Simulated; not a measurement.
## What moves the field gradients of K2CaC2O6?

Cell of run 1: an entry of the Crystallography Open Database (COD), taken as it stands.

Space group R-3m:H (No. 166); a = 5.3822, c = 18.1560 Å, γ = 120.00°.

| site | Wyckoff | site symmetry | x | y | z |
| --- | --- | --- | --- | --- | --- |
| K | 6c | 3m | 0.0000 | 0.0000 | 0.2093 |
| Ca | 3a | -3m | 0.0000 | 0.0000 | 0.0000 |
| C | 6c | 3m | 0.0000 | 0.0000 | 0.5883 |
| O | 18h | .m | 0.1378 | 0.8622 | 0.5875 |

One atom of each set is listed; the run and its k-mesh use a cell of 11 atoms with edges of 6.80, 6.80, 6.80 Å.

Relaxed positions (PBE, cell held):

K (0.0000, 0.0000, 0.2094)
Ca (0.0000, 0.0000, 0.0000)
C (0.0000, 0.0000, 0.5879)
O (0.1390, 0.8610, 0.5873)

All runs are DFT with the program (plane waves and PAW, scalar-relativistic unless spin–orbit coupling is named, Γ-centred meshes, Fermi–Dirac smearing where given) in this cell.

Run 1: PBE, gradients read without the response of the cores, atoms as given; 420 eV, 5×5×5 k-points, smearing 0.02 eV.
Run 2: PBE, gradients read without the response of the cores, atoms relaxed; 420 eV, 5×5×5 k-points, smearing 0.02 eV.
Run 3: r2SCAN, gradients read without the response of the cores, at the relaxed atoms; 500 eV, 5×5×5 k-points, smearing 0.02 eV.

**Question.** What does each run give, and what moves the gradients most?

**Answer.** 

```tsv
run	Ca V_zz (η)	C V_zz (η)	O V_zz (η)
1	-0.052 (0.00)	2.65 (0.00)	-12.11 (1.00)
2	-0.17 (0.00)	2.62 (0.00)	12.39 (0.98)
3	-0.17 (0.00)	3.15 (0.00)	12.86 (0.97)
```

V_zz in 10²¹ V/m²; 3 of the 4 sets of like atoms are followed. Against run 1, the gradient tensors on these sites move by at most 0.33 in run 2 (O), 0.77 in run 3 (O). Taken one at a time, the functional (r2SCAN with its higher cutoff) moves the tensors on these sites by up to 0.53 (largest principal value of the change, on C), the positions of the atoms (as given or relaxed) by 0.33 (O). On some sites the largest principal value moves to another axis from run to run, and the sign of V_zz can flip with it. On O η is near 1, so the change of sign is little more than a relabelling of axes.

In runs 1, 3 the atoms aren't at the calculated equilibrium (largest force 0.78, 0.49 eV/Å).

Cost: 3 timed runs behind this (inputs of 11 atoms) needed 6 to 17 s of wall time each, on one thread of Intel Xeon 6975P-C (Granite Rapids). Launch command: `dft run input.yaml --threads 1 --pin off --max-ram 3072MiB --backend cpu --events-out ev --progress --plain --runs-dir out`. The hosts were shared, so the times are rough. The program was a development build.
